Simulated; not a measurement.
## Al₃GaN₄: how the energy converges with the cutoff

Al₃GaN₄, P1, a = 5.067 Å, b = 3.104 Å, c = 5.397 Å, α, β, γ = 90.9°, 89.2°, 90.0°. The program: PBE, PAW, cutoff varied, Γ-centred 6×8×4 mesh on 8 atoms, Gaussian smearing 0.02 eV; no spin polarisation. Single points at one geometry with displaced atoms, the cutoff alone changed; ΔE is the energy at zero smearing over the run at 600 eV. The runs up to 350 eV lie under the cutoff recommended for these PAW datasets.

| cutoff (eV) | ΔE (meV/atom) |
| --- | --- |
| 200 | 2851.35 |
| 250 | 717.36 |
| 300 | 157.19 |
| 350 | 34.86 |
| 420 | ? |

Assume ΔE falls exponentially with the cutoff, fit y = ln ΔE against x, the cutoff in eV, to the other rows, and predict the missing value.

y = 7.956, 6.576, 5.057, 3.551. Means x = 275.0, y = 5.7850; Σ(Δx)² = 12500, ΣΔxΔy = -368.4; the slope is their ratio. y = 13.89 − 0.02947 x, a factor of ten per 78 eV. At 420 eV this gives ΔE = 4.54 meV/atom. The run gave 2.81, a ratio of 1.62. Between neighbouring rows the decay runs from a factor of ten per 64 eV to one per 83 eV, so one exponential is only a rough guide.

Cost: 6 runs of about 3.7 core-minutes in all, on Intel Xeon Processor @ 2.50GHz (Skylake/Cascade Lake) (shared hosts).